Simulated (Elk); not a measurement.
A run of Elk 11.2.3 (patched build) is set up as follows.

File elk.in:

```
tasks
  0
  21

xctype
  100 208 12

rgkmax
  8.0

gmaxvr
  14.0

lmaxapw
  9

lmaxo
  8

nrmtscf
  1.5

nempty
  8

epsengy
  1e-05

maxscl
  120

stype
  3

swidth
  0.001837466

mixtype
  1

beta0
  0.15

metagga
  .true.

plot1d
  10 80
  0.0 0.0 0.0
  0.5 0.0 0.5
  0.5 0.25 0.75
  0.375 0.375 0.75
  0.0 0.0 0.0
  0.5 0.5 0.5
  0.625 0.25 0.625
  0.5 0.25 0.75
  0.5 0.5 0.5
  0.375 0.375 0.75

sppath
  './'

avec
  0.00000000000 4.91640597213 4.91640597213
  4.91640597213 0.00000000000 4.91640597213
  4.91640597213 4.91640597213 0.00000000000

atoms
  2
  'S.in'
  1
  0.5000000000 0.5000000000 0.5000000000   0.000 0.000 0.000
  'Mg.in'
  1
  0.0000000000 0.0000000000 0.0000000000   0.000 0.000 0.000

ngridk
  9 9 9
```

Contents of S.in:

```
 'S'                                        : spsymb
 'sulphur'                                  : spname
  -16.0000                                  : spzn
   58450.91931                              : spmass
  0.500000E-06    2.2000    35.5775    400    : rminsp, rmt, rmaxsp, nrmt
   7                                        : nstsp
   1   0   1   2.00000  T                   : nsp, lsp, ksp, occsp, spcore
   2   0   1   2.00000  T
   2   1   1   2.00000  T
   2   1   2   4.00000  T
   3   0   1   2.00000  F
   3   1   1   2.00000  F
   3   1   2   2.00000  F
   1                                        : apword
    0.1500   0  F                           : apwe0, apwdm, apwve
   0                                        : nlx
  4    : nlorb
   0   2                                    : lorbl, lorbord
    0.1500   0  F                           : lorbe0, lorbdm, lorbve
    0.1500   1  F
   1   2                                    : lorbl, lorbord
    0.1500   0  F                           : lorbe0, lorbdm, lorbve
    0.1500   1  F
   0   2                                    : lorbl, lorbord
    0.1500   0  F                           : lorbe0, lorbdm, lorbve
   -0.6346   0  T
   2   2
    0.3000   0  F
    0.3000   1  F
```

File Mg.in:

```
 'Mg'                                       : spsymb
 'magnesium'                                : spname
  -12.0000                                  : spzn
   44305.30466                              : spmass
  0.577350E-06    2.2000    43.7580    400    : rminsp, rmt, rmaxsp, nrmt
   5                                        : nstsp
   1   0   1   2.00000  T                   : nsp, lsp, ksp, occsp, spcore
   2   0   1   2.00000  F
   2   1   1   2.00000  F
   2   1   2   4.00000  F
   3   0   1   2.00000  F
   1                                        : apword
    0.1500   0  F                           : apwe0, apwdm, apwve
   0                                        : nlx
  5    : nlorb
   0   2                                    : lorbl, lorbord
    0.1500   0  F                           : lorbe0, lorbdm, lorbve
    0.1500   1  F
   1   2                                    : lorbl, lorbord
    0.1500   0  F                           : lorbe0, lorbdm, lorbve
    0.1500   1  F
   0   2                                    : lorbl, lorbord
    0.1500   0  F                           : lorbe0, lorbdm, lorbve
   -2.9139   0  T
   1   2                                    : lorbl, lorbord
    0.1500   0  F                           : lorbe0, lorbdm, lorbve
   -1.7134   0  T
   2   2
    0.3000   0  F
    0.3000   1  F
```

Potentials or basis: APW+lo.

The run is started by

```console
$ OMP_NUM_THREADS=2 elk
```

(1) Predict the band gap on the k mesh.

(2) Predict the band gap along the path.

Answers

(1) 4.13 eV, indirect (least direct gap 5.22 eV).

(2) 4.01 eV, indirect (least direct gap 5.22 eV).

Caveat: this is a model potential without an energy functional, so only levels have meaning; the mesh misses the band edges, which the band path finds closer together.

Time and hardware: a run of the TB-mBJ band structure behind this (2 atoms in its input) took 33 s of wall time on 2 threads of Intel Xeon Platinum 8581C (Emerald Rapids). The host was shared, so the time is rough.
